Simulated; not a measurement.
**Ge: equation of state with r2SCAN**

Crystal: Ge.

```
Ge
1.0
    -2.49590    2.65086    1.43695
     2.49590   -2.65086    1.43695
     2.49590    2.65086   -1.43695
Ge
2
Direct
  0.31406 0.06406 0.25000
  0.68594 0.93594 0.75000
```

This isn't the form of Ge at room conditions, which is diamond.

```json
{
  "Program": "unnamed code",
  "Task": "equation of state",
  "Functional": "r2SCAN",
  "Potentials or basis": "all-electron LAPW, scalar-relativistic",
  "Basis error allowed": "0.001 eV/atom",
  "k mesh": "11 × 11 × 11",
  "Occupations": "fermi-dirac, width 0.05 eV",
  "Spin": "no spin polarisation"
}
```

```json
{
 "Equilibrium volume": "18.67 Å³/atom",
 "Bulk modulus at fixed shape and positions": "78 GPa",
 "Pressure derivative of the bulk modulus": "4.8"
}
```

Energy against volume, from the lowest point:
```tsv
volume (Å³/atom)	energy (meV/atom)
17.874	8.87
18.254	2.30
18.634	0.00
19.014	1.50
19.395	6.40
19.775	14.30
20.155	24.85
```

All runs of the series together: 92 s on 1 thread of AMD EPYC 9R45 96-Core Processor (Zen 5), on a shared host.

Caveat: the cell was scaled at fixed shape and fractional positions, which overstates the stiffness of a crystal with free parameters, most of all of layers and chains.
